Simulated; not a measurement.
**Na under changes of volume**

One of the cells (39.256 Å³/atom); the others are scaled copies at fixed shape and fractional positions:

```
CELL_PARAMETERS angstrom
-2.14100 2.14100 2.14100
2.14100 -2.14100 2.14100
2.14100 2.14100 -2.14100
ATOMIC_POSITIONS crystal
Na 0.00000 0.00000 0.00000
```

| Property | Result |
| --- | --- |
| Program | unnamed code |
| Functional | r2SCAN |
| Potentials or basis | all-electron LAPW, scalar-relativistic |
| Cutoff | 75 eV (chosen from the basis error) |
| Basis error allowed | 0.001 eV/atom |
| k mesh | 9 × 9 × 9 |
| Occupations | fermi-dirac, width 0.05 eV |
| Spin | no spin polarisation |

```csv
volume (Å³/atom),energy over the lowest point (meV/atom),pressure (GPa)
36.901,0.25,0.1
37.686,0.00,0.0
38.471,0.54,-0.2
39.256,1.76,-0.3
40.041,3.65,-0.4
40.827,?,?
41.612,9.09,-0.7
```

What does the run at 40.827 Å³/atom give?

Energy over the lowest point 6.10 meV/atom; pressure -0.6 GPa.

Worked out: A Birch-Murnaghan fit of order 3 (a polynomial in V^(-2/3)) to the other rows has its minimum at 37.53 Å³/atom with B0 = V·E''(V) = 7.7 GPa and B' = 3.7. It gives 6.11 meV/atom at 40.827 Å³/atom, against the run's 6.10, and -dE/dV = -0.6 GPa, against -0.6.

Energies are extrapolated to zero smearing.

Time and hardware: 7 timed runs behind this (r2SCAN single point) needed 1.5 s of wall time each, on one thread of Arm Neoverse V1. Launch command: `dft run input.yaml --threads 1 --pin off --max-ram 3072MiB --backend cpu --events-out ev --progress --plain --runs-dir out`. The hosts were shared with other jobs. The program was a development build.
